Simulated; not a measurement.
## MgSe: computed properties

Computed with DFT PBE, scalar-relativistic, plane waves, PAW.

Settings: cutoff 420 eV, Γ-centred mesh 6×6×4 on the computed 4-atom cell, Gaussian smearing of 0.02 eV; no spin polarisation.

The structure is relaxed at this level of theory with its symmetry kept. This wurtzite form isn't the usual stable structure of the compound.

It takes space group P6_3mc (No. 186, hexagonal). Conventional cell: a = 4.256 Å, b = 4.256 Å, c = 6.865 Å, α = 90.00°, β = 90.00°, γ = 120.00°. Mg (site symmetry 3m) has 4 Se at 2.59 to 2.60 Å as nearest neighbours. Se (site symmetry 3m) is surrounded by 4 Mg at 2.59 to 2.60 Å.

- Volume per atom: 26.92 Å³
- Formation energy from the elements' standard states (uncorrected): -1.261 eV/atom
- Kohn–Sham band gap: 2.56 eV, direct at Γ
- Löwdin character of the top 1 eV of the valence band: Se 4p 97 %
- Löwdin character of the lowest 1 eV of the conduction band: Mg 3s 63 %, Se 4s 21 %, Se 4p 13 %
- Electron masses at the edge by Cartesian direction of the standard setting (m_e; degenerate bands sorted by energy; no spin-orbit coupling): x: 0.20; y: 0.20; z: 0.18
- Hole masses at the edge by Cartesian direction of the standard setting (m_e; degenerate bands sorted by energy; no spin-orbit coupling): x: 3.4; y: 3.4; z: 0.19
- Bulk modulus: 45 GPa
- Its pressure derivative: 4.0
- Electronic dielectric constant xx, yy, zz of the standard setting (independent particles): 5.0, 5.0, 5.1
- Bader charges (e): Mg (2 in the cell) 1.60, Se (2 in the cell) -1.60

Run times: 13 of the runs behind this (inputs of 2 to 4 atoms) needed 5.3 s to 3.2 min of wall time each (median 17 s), on one thread of Intel Xeon Platinum 8259CL (Skylake/Cascade Lake), where recorded. Among them: PBE fixed-volume relaxation (7 runs), 16 to 25 s each; PBE cell relaxation, 31 s; PBE single point, 1.9 min. The times give a sense of scale, and aren't a controlled comparison. Some hosts were shared, and the program was a development build.
